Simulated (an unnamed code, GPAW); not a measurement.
LiCNO: GLLB-SC, run from Python

These are simulated results from GPAW 26.7.0, not measurements. The cell began as a database structure and was relaxed with r2SCAN in plane waves (unnamed code). It may be hypothetical. All runs are without spin polarisation.

The symmetry is R3m (No. 160, trigonal); conventional cell a = 3.235 Å, c = 14.248 Å, 10.76 Å³ an atom. Li is surrounded by 3 N at 2.15 Å and 3 O at 2.27 Å; C is surrounded by 1 N at 1.18 Å and 1 O at 1.21 Å; N is surrounded by 1 C at 1.18 Å and 3 Li at 2.15 Å; O is surrounded by 1 C at 1.21 Å and 3 Li at 2.27 Å.

GLLB-SC is a model potential. Its fundamental gap is the Kohn-Sham gap plus a derivative discontinuity, which the script evaluates at the band edges among the listed k points. Its total energy isn't variational and serves nothing here.

Input script:

```python
import json
from ase import Atoms
from gpaw import GPAW, PW, FermiDirac

atoms = Atoms(['Li', 'C', 'N', 'O'],
              cell=[[1.61770038, 0.93397975, 4.7491938], [-1.61770038, 0.93397975, 4.7491938], [0.0, -1.8679595, 4.7491938]],
              scaled_positions=[[0.006580706, 0.006580706, 0.006580706], [0.497109087, 0.497109087, 0.497109087], [0.414068606, 0.414068606, 0.414068606], [0.582241601, 0.582241601, 0.582241601]],
              pbc=True)
calc = GPAW(mode=PW(400), xc='GLLBSC', kpts={'size': (6, 6, 6), 'gamma': True},
            occupations=FermiDirac(0.02), maxiter=100, legacy_gpaw=True, txt='gpaw.txt')
atoms.calc = calc
res = {'energy': atoms.get_potential_energy(force_consistent=True)}
res['electrons'] = calc.get_number_of_electrons()
res['k'] = calc.get_ibz_k_points().tolist()
res['levels'] = [calc.get_eigenvalues(kpt=i).tolist() for i in range(len(res['k']))]
points = [[0.0, 0.0, 0.0], [-0.5, -0.5, -0.5], [-0.5, -0.19245, -0.80755], [-0.19245, 0.19245, -0.5], [0.0, 0.0, -0.5], [0.0, 0.346225, -0.346225], [-0.346225, 0.0, -0.653775], [-0.5, 0.0, -0.5]]
bands = calc.fixed_density(kpts=points, symmetry='off', nbands=round(res['electrons']) // 2 + 6, convergence={'bands': -2}, txt='bands.txt')
res['points'] = [bands.get_eigenvalues(kpt=i).tolist() for i in range(len(points))]
homo, lumo = bands.get_homo_lumo()
potential = calc.hamiltonian.xc.response.calculate_discontinuity_potential(homo, lumo)
res['discontinuity'] = bands.hamiltonian.xc.response.calculate_discontinuity(potential)
json.dump(res, open('results.json', 'w'))
print('free energy (eV):', round(res['energy'], 5))
```

Command: `python run.py`.

The log gpaw.txt, trimmed of paths, versions and times, then the last line on the terminal. An iter line gives the energy in eV and the logarithms of the changes of orbitals (plane waves alone) and density (c: converged):

```
___ ___ ___ _ _ _
 |   |   |_  | | | |

 | | | | | . | | | |

 |__ |  _|___|_____|  26.7.0
 |___|_|

Input parameters:
  kpts: {gamma: True,
         size: (6, 6, 6)}
  maxiter: 100
  mode: {ecut: 400.0,
         name: pw}
  occupations: {fixmagmom: False,
                name: fermi-dirac,
                width: 0.02}
  xc: GLLBSC

System changes: positions, numbers, cell, pbc, initial_charges, initial_magmoms

Initialize ...

species:
  Li:
    name:    Lithium
    Z:       3.0
    valence: 1
    core:    2
    charge:  0.0  # [|e|]
    compensation charges:
      type: gauss
      rc: 0.33  # [Å]
      lmax: 2
    cutoffs:
      filter: 1.91  # [Å]
      core: 2.55  # [Å]
    projectors
    | kind |    occ | energy [eV] | rcut [Å] |

    |------|--------|-------------|----------|

    |   2s |  1.000 |      -4.279 |    1.058 |

    |   2p |  0.000 |      -2.495 |    1.058 |

    |    s |        |      22.932 |    1.058 |

    Using partial waves for Li as LCAO basis

  C:
    name:    Carbon
    Z:       6.0
    valence: 4
    core:    2
    charge:  0.0  # [|e|]
    compensation charges:
      type: gauss
      rc: 0.20  # [Å]
      lmax: 2
    cutoffs:
      filter: 1.14  # [Å]
      core: 1.14  # [Å]
    projectors
    | kind |    occ | energy [eV] | rcut [Å] |

    |------|--------|-------------|----------|

    |   2s |  2.000 |     -16.165 |    0.635 |

    |   2p |  2.000 |      -7.173 |    0.635 |

    |    s |        |      11.046 |    0.635 |

    |    p |        |      20.038 |    0.635 |

    |    d |        |       0.000 |    0.635 |

    Using partial waves for C as LCAO basis

  N:
    name:    Nitrogen
    Z:       7.0
    valence: 5
    core:    2
    charge:  0.0  # [|e|]
    compensation charges:
      type: gauss
      rc: 0.18  # [Å]
      lmax: 2
    cutoffs:
      filter: 1.11  # [Å]
      core: 0.96  # [Å]
    projectors
    | kind |    occ | energy [eV] | rcut [Å] |

    |------|--------|-------------|----------|

    |   2s |  2.000 |     -22.351 |    0.603 |

    |   2p |  3.000 |     -10.227 |    0.529 |

    |    s |        |       4.860 |    0.603 |

    |    p |        |      16.985 |    0.529 |

    |    d |        |       0.000 |    0.577 |

    Using partial waves for N as LCAO basis

  O:
    name:    Oxygen
    Z:       8.0
    valence: 6
    core:    2
    charge:  0.0  # [|e|]
    compensation charges:
      type: gauss
      rc: 0.21  # [Å]
      lmax: 2
    cutoffs:
      filter: 1.17  # [Å]
      core: 0.83  # [Å]
    projectors
    | kind |    occ | energy [eV] | rcut [Å] |

    |------|--------|-------------|----------|

    |   2s |  2.000 |     -28.986 |    0.688 |

    |   2p |  4.000 |     -13.358 |    0.598 |

    |    s |        |      -1.774 |    0.688 |

    |    p |        |      13.853 |    0.598 |

    |    d |        |       0.000 |    0.619 |

    Using partial waves for O as LCAO basis

Reference energy: -4732.965523  # eV

Spin-paired calculation

Convergence criteria:
 Maximum [total energy] change in last 3 cyles: 0.0005 eV / valence electron
 Maximum integral of absolute [dens]ity change: 0.0001 electrons / valence electron
 Maximum integral of absolute [eigenst]ate change: 4e-08 eV^2 / valence electron
[... 1 lines left out ...]
 (Square brackets indicate name in SCF output, whereas a 'c' in
 the SCF output indicates the quantity has converged.)

Symmetries present (total): 6

  ( 1  0  0)  ( 1  0  0)  ( 0  1  0)  ( 0  1  0)  ( 0  0  1)  ( 0  0  1)
  ( 0  1  0)  ( 0  0  1)  ( 1  0  0)  ( 0  0  1)  ( 1  0  0)  ( 0  1  0)
  ( 0  0  1)  ( 0  1  0)  ( 0  0  1)  ( 1  0  0)  ( 0  1  0)  ( 1  0  0)

216 k-points: 6 x 6 x 6 Monkhorst-Pack grid + [1/12,1/12,1/12]
32 k-points in the irreducible part of the Brillouin zone
       k-points in crystal coordinates                weights
   0:     0.00000000    0.00000000    0.00000000          1/216
   1:     0.16666667    0.00000000   -0.16666667          6/216
   2:     0.16666667    0.00000000    0.00000000          6/216
   3:     0.16666667    0.16666667   -0.16666667          6/216
   4:     0.16666667    0.16666667    0.00000000          6/216
   5:     0.16666667    0.16666667    0.16666667          2/216
   6:     0.33333333   -0.16666667   -0.16666667          6/216
   7:     0.33333333    0.00000000   -0.33333333          6/216
   8:     0.33333333    0.00000000   -0.16666667         12/216
   9:     0.33333333    0.00000000    0.00000000          6/216
          ...
  31:     0.50000000    0.50000000    0.50000000          1/216

Wave functions: Plane wave expansion
  Cutoff energy: 400.000 eV
  Number of coefficients (min, max): 766, 792
  Pulay-stress correction: 0.000000 eV/Ang^3 (de/decut=0.000000)
  Using FFTW library
  ScaLapack parameters: grid=1x1, blocksize=None
  Wavefunction extrapolation:
    Improved wavefunction reuse through dual PAW basis

Occupation numbers: Fermi-Dirac:
  width: 0.0200  # eV

Eigensolver
   Davidson(niter=2)

Densities:
  Coarse grid: 24*24*24 grid
  Fine grid: 48*48*48 grid
  Total Charge: 0.000000

Density mixing:
  Method: separate
  Backend: msr1
  Linear mixing parameter: 0.05
  old densities: 10
  Width of damping distribution: 1.1
  Damping of long wavelength oscillations: 20

Hamiltonian:
  XC and Coulomb potentials evaluated on a 48*48*48 grid
  Using the GLLBSC Exchange-Correlation functional
  External potential:
    NoExternalPotential

XC parameters: GLLBSC functional being used consists of
  -----------------------------------------------------------------------
  | Weight | Module     | Description                                   |

  -----------------------------------------------------------------------
  |  1.000 | SCREENING  | GGA_X_PBE_SOL with 2 nearest neighbor stencil |

  |  1.000 | RESPONSE   | eps=0.0500 eV                                 |

  |  1.000 | XC         | GGA_C_PBE_SOL with 2 nearest neighbor stencil |

  -----------------------------------------------------------------------

Total number of cores used: 1

Number of atoms: 4
Number of atomic orbitals: 16
Number of bands in calculation: 14
Number of valence electrons: 16
Bands to converge: occupied

... initialized

Initializing position-dependent things.

Density initialized from atomic densities
Creating initial wave functions:
  14 bands from LCAO basis set
Positions:
   0 Li    -0.000000   -0.000000    0.093759    ( 0.0000,  0.0000,  0.0000)
   1 C      0.000000   -0.000000    7.082602    ( 0.0000,  0.0000,  0.0000)
   2 N     -0.000000   -0.000000    5.899476    ( 0.0000,  0.0000,  0.0000)
   3 O     -0.000000    0.000000    8.295535    ( 0.0000,  0.0000,  0.0000)

Unit cell:
           periodic     x           y           z      points  spacing
  1. axis:    yes    1.617700    0.933980    4.749194    24     0.1146
  2. axis:    yes   -1.617700    0.933980    4.749194    24     0.1146
  3. axis:    yes    0.000000   -1.867959    4.749194    24     0.1146

  Lengths:   5.103343   5.103343   5.103343
  Angles:   36.961780  36.961780  36.961780

Effective grid spacing dv^(1/3) = 0.1460

iter:   1   -28.245399
iter:   2   -28.973778   -1.45  -0.74
iter:   3   -30.542165   -0.24  -0.75
iter:   4   -25.824599   -0.50  -0.65
iter:   5   -25.460958   -1.47  -1.25
iter:   6   -25.118804   -2.05  -1.34
iter:   7   -25.238251   -2.42  -1.53
iter:   8   -25.262882   -3.04  -1.90
iter:   9   -25.281881   -3.74  -2.39
iter:  10   -25.280545   -4.57  -2.74
iter:  11   -25.282441c  -5.40  -3.21
iter:  12   -25.285698c  -5.55  -3.29
iter:  13   -25.285334c  -6.24  -3.62
iter:  14   -25.285488c  -7.11  -3.91
iter:  15   -25.285483c  -7.93c -4.59c

Converged after 15 iterations.

Energy contributions relative to reference atoms: (reference = -4732.965523)

Kinetic:        +19.608779
Potential:      -16.963857
External:        +0.000000
XC:             -27.760169
Entropy (-ST):   -0.000000
Local:           -0.170236
SIC:             +0.000000
--------------------------
Free energy:    -25.285483
Extrapolated:   -25.285483

GLLBSC response reference energy: -1.01166 eV (from HOMO)

Showing only first 2 kpts
 Kpt  Band  Eigenvalues  Occupancy
  0     6     -1.21602    2.00000
  0     7     -1.21602    2.00000
  0     8      4.71050    0.00000
  0     9      7.64137    0.00000

  1     6     -2.27740    2.00000
  1     7     -1.58945    2.00000
  1     8      6.22150    0.00000
  1     9      7.01549    0.00000

Fermi level: 0.91448

Gap: 5.722 eV
Transition (v -> c):
  (s=0, k=31, n=7, [0.50, 0.50, 0.50]) -> (s=0, k=0, n=8, [0.00, 0.00, 0.00])
Direct/indirect transitions are different
Direct gap: 5.927 eV
Transition at: (s=0, k=0, n=7, [0.00, 0.00, 0.00])

free energy (eV): -25.28548
```

The gap in the log is over the mesh alone; results.json adds the listed points. GLLB-SC gives a gap of 7.84 eV (5.722 eV Kohn-Sham over the listed points plus 2.116 eV discontinuity). On the same cell, plane-wave PBE (unnamed code, 10×10×10 k points and the special points) gives a gap of 4.90 eV and r2SCAN a gap of 5.35 eV; on shared hosts these took about 9.2 and 24 core-seconds on the 4-atom cell. Semilocal gaps usually lie below measured ones.
